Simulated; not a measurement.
# LaN: the cell at several levels of theory

One table from this session's results is given with a row withheld; the runs are named, their logs left out.

Program: an electronic-structure code. PAW datasets, plane waves, zero pressure. Calculated at 0 K for a non-magnetic cell.

## The cell

It is cubic, Fm-3m (No. 225); conventional cell a = 5.290 Å, 18.50 Å³ an atom. Near La stand 6 N at 2.65 Å; near N stand 6 La at 2.65 Å.

The structure in full:

Space group Fm-3m (No. 225). a = 5.290 Å, b = 5.290 Å, c = 5.290 Å, α = 90.00°, β = 90.00°, γ = 90.00°
```
atom  site  symmetry       x       y       z
  La    4a      m-3m  0.0000  0.0000  0.0000
   N    4b      m-3m  0.5000  0.0000  0.0000
```

The first run:

The input, input.yaml:

```yaml
crystal:
  lattice:
    - [0.0, 2.645, 2.645]
    - [2.645, 0.0, 2.645]
    - [2.645, 2.645, 0.0]
  atoms:
    - { symbol: La, position: [0.0, 0.0, 0.0] }
    - { symbol: "N", position: [0.5, 0.5, 0.5] }
kpoints:
  mp_grid: { grid: [8, 8, 8] }
hamiltonian:
  xc: pbe
scf:
  occupations: { method: fermi_dirac, width: 0.02 }
relax:
  f_tol: 0.005
  cell: {}
```

Started as:

```console
dft run input.yaml --threads 2 --pin off --max-ram 2211MiB --backend cpu --events-out ev --progress --plain --runs-dir out
```

Steps of the session up to this table: PBE: cell and atoms; r2SCAN: cell and atoms; PBEsol: cell and atoms; LDA: cell and atoms; HSE06: cell and atoms.

One of the session's tables, all rows but one given; the rest of the session is left out.

```
 level  a (Å)  volume (Å³/atom)
   PBE  5.309            18.707
r2SCAN      ?                 ?
PBEsol  5.252            18.104
   LDA  5.214            17.715
 HSE06  5.288            18.484
```

**Question.** Estimate the row for r2SCAN.

The run gave: a (Å): 5.306; volume (Å³/atom): 18.668. In the column «a (Å)» it lies between HSE06 (5.288) and PBE (5.309).

The volume runs from LDA (least) to PBE (most), a spread of 5.6 %, or 1.8 % in length if all axes shared it alike. The meshes differ: PBE 8×8×8, r2SCAN 8×8×8, PBEsol 8×8×8, LDA 8×8×8, HSE06 6×6×6.

Wall-clock times with 2 atoms in the input: PBE relaxation, 5.3 s; PBEsol relaxation, 7.7 s; LDA relaxation, 8.4 s; r2SCAN relaxation, 9.4 s; HSE06 relaxation, 2.9 min. They ran on 2 threads of Arm Neoverse N1. The times give a sense of scale, and aren't a controlled comparison. The hosts were shared, and the program was a development build.
